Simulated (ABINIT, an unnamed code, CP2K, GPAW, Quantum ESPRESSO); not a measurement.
AgRh: 6 runs at one level of theory

```
CELL_PARAMETERS angstrom
2.77759 0.00000 0.00000
-1.38879 2.40546 0.00000
0.00000 0.00000 4.80860
ATOMIC_POSITIONS crystal
Ag 0.97271 0.99520 0.50345
Rh 0.67133 0.31452 0.99114
```

The cell comes from a database or a generator and needn't be the stable form of this composition.

Atoms were shifted at random by some hundredths of an Å from the given cell, which wasn't relaxed again for these runs.

Alike in all runs: task single point; functional PBE; k mesh 11 × 11 × 6; occupations fermi-dirac, width 0.05 eV; no spin polarisation; no spin-orbit coupling. Pressure is positive in compression and, in plane waves, holds the error of the finite cutoff, which the unnamed code's Pulay term estimates and takes out.

```csv
program and potentials,plane-wave cutoff (eV),notes,pressure (GPa),largest force (eV/Å),energy over the undisturbed cell (meV/atom)
"GPAW, GPAW PAW data sets (gpaw-data 1.2.1)",600,16 valence electrons an atom on average,-1.27,0.435,-
"unnamed code, unnamed-code PAW (earlier soft set)",420,18 valence electrons an atom on average; Pulay term of +0.09 GPa included,-1.86,0.435,9.38
"Quantum ESPRESSO, SSSP 1.3 efficiency PBE",816,18 valence electrons an atom on average,-2.31,0.434,9.37
"ABINIT, JTH PAW PBE v2.0",463,14 valence electrons an atom on average,?,?,?
"CP2K, POTENTIAL_UZH Ag GTH-PBE-q11, Rh GTH-PBE-q17; TZVP-MOLOPT-PBE-GTH basis",-,atomic basis; 14 valence electrons an atom on average,-1.40,0.447,9.66
"unnamed code, all-electron LAPW, scalar-relativistic",-,-,-1.94,0.434,-
```

Problem. Estimate from the other rows what the run with ABINIT, JTH PAW PBE v2.0 gave.

Solution. Pressure -1.92 GPa; largest force 0.439 eV/Å; energy over the undisturbed cell 9.47 meV/atom. The other rows, which needn't bracket it: pressure -2.31 to -1.27; largest force 0.434 to 0.447; energy over the undisturbed cell 9.37 to 9.66.

Wall times with 2 atoms in the input: PBE single point in the unnamed code (2 runs), 12 s to 7.2 min each. They ran on one thread of various AMD EPYC and Intel Xeon processors. The hosts were shared, so the times are rough. The unnamed code was a development build. Quantum ESPRESSO was version 7.5.
